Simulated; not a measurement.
Wanted: the native input for a run.

| Item | Value |
| --- | --- |
| Task | relaxation of cell and atoms |
| Functional | PBEsol |
| Potentials or basis | built-in PAW |
| Cutoff | 420 eV (not typed: the program's choice for these potentials) |
| k mesh | 6 × 6 × 3 |
| Occupations | fermi-dirac, width 0.05 eV |
| Spin | no spin polarisation |

CaSb2:

```
CELL_PARAMETERS angstrom
4.69673 0.00000 0.00000
0.00000 4.27080 0.00000
-2.02930 0.00000 8.76930
ATOMIC_POSITIONS crystal
Sb 0.95001 0.75000 0.38303
Sb 0.04999 0.25000 0.61697
Sb 0.19961 0.75000 0.98053
Sb 0.80039 0.25000 0.01947
Ca 0.59071 0.75000 0.71222
Ca 0.40929 0.25000 0.28778
```

The cell is a database's computed one.

One way to write it, as run:

input.yaml

```yaml
crystal:
  lattice:
    - [4.6967320623, 0.0, 0.0]
    - [0.0, 4.27080391, 0.0]
    - [-2.0292980619, 0.0, 8.7693030101]
  atoms:
    - { symbol: Sb, position: [0.9500104, 0.75, 0.38302829] }
    - { symbol: Sb, position: [0.0499896, 0.25, 0.61697171] }
    - { symbol: Sb, position: [0.19960833, 0.75, 0.98052686] }
    - { symbol: Sb, position: [0.80039167, 0.25, 0.01947314] }
    - { symbol: Ca, position: [0.59071235, 0.75, 0.71221754] }
    - { symbol: Ca, position: [0.40928765, 0.25, 0.28778246] }
hamiltonian:
  xc: pbesol
  pseudopotentials: { kind: paw }
kpoints:
  mp_grid: { grid: [6, 6, 3] }
scf:
  occupations: { method: fermi_dirac, width: 0.05 }
output:
  forces: true
  stress: true
relax:
  f_tol: 0.01
  max_steps: 40
  cell: { stress_tol: 0.05 }
```

Potentials or basis: built-in PAW.

Launch:

```sh
$ dft run input.yaml --threads 2 --pin off --max-ram 5632MiB --backend cpu --events-out ev --progress --plain --runs-dir out
```

Results of the run:

The relaxed volume is 27.14 Å³/atom. The relaxed cell is a = 4.553 Å, b = 4.267 Å, c = 8.685 Å, α = 90.00°, β = 105.14°, γ = 90.00°. The space group after relaxing (to 0.05 Å) is Cmcm (No. 63), the energy gained by relaxing is 23.0 meV/atom and the ionic steps are 8. The pressure after relaxing is 0.0 GPa and the largest force after relaxing is 0.004 eV/Å.

Caveat: the plane-wave basis is chosen anew once the cell has moved, so the energies of steps on either side of that aren't comparable; the PAW data sets come from PBE, with cores solved anew for the run's functional, which leaves a small shift of forces and pressure.

Run time: 35 s on 2 threads of Intel(R) Xeon(R) 6975P-C (Granite Rapids) (shared host), peak memory 0.66 GiB.
